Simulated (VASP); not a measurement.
# CuAu: training a machine-learned force field on the fly

CuAu, P4/mmm (no. 123), 16 atoms in the cell. PBE, on-the-fly training of a machine-learned force field; PAW potentials Au, Cu (PBE set).

Ensemble: NpT.

## Input

INCAR.step1:
```
SYSTEM = CuAu
GGA      = PE             ! functional
PREC     = Normal         ! precision mode
ENCUT    = 390            ! plane-wave cutoff, eV
EDIFF    = 1E-5           ! SCF threshold, eV
NELM     = 60             ! most SCF steps
ALGO     = Fast           ! electronic algorithm
LREAL    = Auto         
LASPH    = .TRUE.         ! aspherical terms in the spheres
ISMEAR   = -1             ! smearing method
SIGMA    = 0.081          ! smearing width, eV
ISYM     = 0            
LWAVE    = .FALSE.        ! write WAVECAR
LCHARG   = .FALSE.        ! write CHGCAR
IBRION   = 0              ! ionic algorithm
NSW      = 3000           ! ionic steps
POTIM    = 3.0            ! step
TEBEG    = 283          
TEEND    = 1227         
MDALGO   = 3            
ISIF     = 3              ! what is computed and relaxed
LANGEVIN_GAMMA= 10 10        
LANGEVIN_GAMMA_L= 10           
PMASS    = 100          
RANDOM_SEED= 124941 0 0   
ML_LMLFF = .TRUE.       
ML_MODE  = train        
KPAR     = 8             
```

INCAR.step2, as INCAR.step1 but for:
```
- NSW = 3000
- TEBEG = 283
- TEEND = 1227
+ NSW = 1500
+ TEBEG = 2242
+ TEEND = 2242
```

INCAR.step3, as INCAR.step2 but for:
```
- NSW = 1500
- TEEND = 2242
+ NSW = 3000
+ TEEND = 1121
```

INCAR.step4:
```
SYSTEM = CuAu
GGA      = PE             ! functional
PREC     = Normal         ! precision mode
ENCUT    = 390            ! plane-wave cutoff, eV
EDIFF    = 1E-5           ! SCF threshold, eV
NELM     = 60             ! most SCF steps
ALGO     = Fast           ! electronic algorithm
LREAL    = Auto         
LASPH    = .TRUE.         ! aspherical terms in the spheres
ISMEAR   = -1             ! smearing method
SIGMA    = 0.081          ! smearing width, eV
ISYM     = 0            
LWAVE    = .FALSE.        ! write WAVECAR
LCHARG   = .FALSE.        ! write CHGCAR
ML_LMLFF = .TRUE.       
ML_MODE  = refit        
KPAR     = 8             
```

KPOINTS:
```
k-points
0
Gamma
  3 3 2
```

ICONST:
```
LA 1 2 0
LA 1 3 0
LA 2 3 0
LR 1 0
LR 2 0
LR 3 0
S 1 0 0 0 0 0 0
S 0 1 0 0 0 0 0
S 0 0 1 0 0 0 0
S 0 0 0 1 -1 0 0
S 0 0 0 1.3110382 0 -1 0
```

POSCAR.step1:
```
CuAu
1.0
    5.6214989104      0.0000000000      0.0000000000
    0.0000000000      5.6214989104      0.0000000000
    0.0000000000      0.0000000000      7.3700000000
Au Cu
8 8
Direct
    0.0000000000      0.0000000000      0.0000000000
    0.0000000000      0.0000000000      0.5000000000
    0.0000000000      0.5000000000      0.0000000000
    0.0000000000      0.5000000000      0.5000000000
    0.5000000000      0.0000000000      0.0000000000
    0.5000000000      0.0000000000      0.5000000000
    0.5000000000      0.5000000000      0.0000000000
    0.5000000000      0.5000000000      0.5000000000
    0.2500000000      0.2500000000      0.2500000000
    0.2500000000      0.2500000000      0.7500000000
    0.2500000000      0.7500000000      0.2500000000
    0.2500000000      0.7500000000      0.7500000000
    0.7500000000      0.2500000000      0.2500000000
    0.7500000000      0.2500000000      0.7500000000
    0.7500000000      0.7500000000      0.2500000000
    0.7500000000      0.7500000000      0.7500000000
```

Commands (each step's output is kept before the next begins):
```
cat potpaw_PBE.64/Au/POTCAR potpaw_PBE.64/Cu/POTCAR > POTCAR
cp INCAR.step1 INCAR
cp POSCAR.step1 POSCAR
mpirun -np 8 vasp_std > vasp.out
cp ML_ABN ../ML_AB1
cp ML_ABN ML_AB
cp INCAR.step2 INCAR
mpirun -np 8 vasp_std > vasp.out
cp ML_ABN ../ML_AB1
cp CONTCAR POSCAR
cp ML_ABN ML_AB
cp INCAR.step3 INCAR
mpirun -np 8 vasp_std > vasp.out
cp ML_ABN ../ML_AB1
cp ML_FFN ../ML_FFB
cp ML_ABN ML_AB
cp INCAR.step4 INCAR
mpirun -np 8 vasp_std > vasp.out
cp ML_FFN ../ML_FF
```

## Result

- Force error on the training data (eV/Å): 0.0287
- Energy error on the training data (eV/atom): 0.00711
- Steps with first-principles forces: 399
- Steps in all: 3673

Stages of the training:

| From (K) | To (K) | Steps | With first-principles forces | Force error (eV/Å) |
|---|---|---|---|---|
| 283 | 1227 | 1662 | 160 | 0.0254 |
| 2242 | 2242 | 1069 | 132 | 0.0362 |
| 2242 | 1121 | 942 | 107 | 0.0372 |

ICONST holds the cell's shape from the second stage on; the first runs without it.

Its time limit ended the stage from 283 to 1227 K at step 1662 of 3000, near 806 K.

Its time limit ended the stage from 2242 to 2242 K at step 1069 of 1500, near 2242 K.

Its time limit ended the stage from 2242 to 1121 K at step 942 of 3000, near 1890 K.

The force field was trained in 3673 steps, 399 of them with a first-principles calculation.

VASP 6.6.1 took 13710 s on 8 cores (Intel Xeon Platinum 8124M @ 3.00GHz (Skylake/Cascade Lake)), a shared host.
